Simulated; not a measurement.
**Relaxing CaHg**

The calculation used DFT PBE, scalar-relativistic, plane waves, PAW. Run with 420 eV cutoff, 12×12×12 k-mesh, Gaussian smearing of 0.10 eV, no spin polarisation.

What was changed: uniaxial strain along a, with b, c and atoms relaxed: +2.0 %.

Spin–orbit coupling is left out, which can shift energies with elements as heavy as these.

Input:

```yaml
crystal:
  lattice:
    - [3.8754948243, 0.0, 0.0]
    - [0.0, 3.7805072061, 0.0]
    - [0.0, 0.0, 3.7805072061]
  atoms:
    - { symbol: Ca, position: [0.0, 0.0, 0.0] }
    - { symbol: Hg, position: [0.5, 0.5, 0.5] }
basis:
  ecutwfc: 420
kpoints:
  mp_grid: { grid: [12, 12, 12] }
hamiltonian:
  xc: pbe
scf:
  occupations: { method: gaussian, width: 0.1 }
output:
  forces: true
  stress: true
  eigenvalues: true
relax:
  adjacent_minimum: "off"
  f_tol: 0.008
  max_steps: 40
  cell: { stress_tol: 0.05, fix: [a, angles] }
```

F is the free energy. Steps run on the plane waves of an earlier cell, but the last one, and at times one on the way, on a freshly chosen basis, so a repeated geometry can differ a little in energy. The held parts of the cell keep their stress, so P needn't end at zero.

Steps:

| step | F − F(1) (eV) | largest force component (eV/Å) | V (Å³/atom) | P (GPa) |
| --- | --- | --- | --- | --- |
| 1 | 0.0000 | 0.000 | 27.695 | -0.33 |
| 2 | -0.0002 | 0.000 | 27.589 | -0.20 |
| 3 | -0.0003 | 0.000 | 27.540 | -0.14 |
| 4 | -0.0002 | 0.000 | 27.540 | -0.14 |

Relaxed structure:

```yaml
crystal:
  lattice:
    - [3.87549, 0.00000, 0.00000]
    - [0.00000, 3.76993, 0.00000]
    - [0.00000, 0.00000, 3.76993]
  atoms:
    - { symbol: Ca, position: [0.00000, 0.00000, 0.00000] }
    - { symbol: Hg, position: [0.50000, 0.50000, 0.50000] }
```

The structure is tetragonal, space group P4/mmm (No. 123). Conventional cell: a = 3.770 Å, b = 3.770 Å, c = 3.875 Å, α = 90.00°, β = 90.00°, γ = 90.00°. Ca (site symmetry 4/mmm) is surrounded by 8 Hg at 3.30 Å and 6 Ca at 3.77 to 3.88 Å. Hg (site symmetry 4/mmm) has 8 Ca at 3.30 Å and 6 Hg at 3.77 to 3.88 Å as nearest neighbours.

The run converged. The run took roughly 40 core-seconds.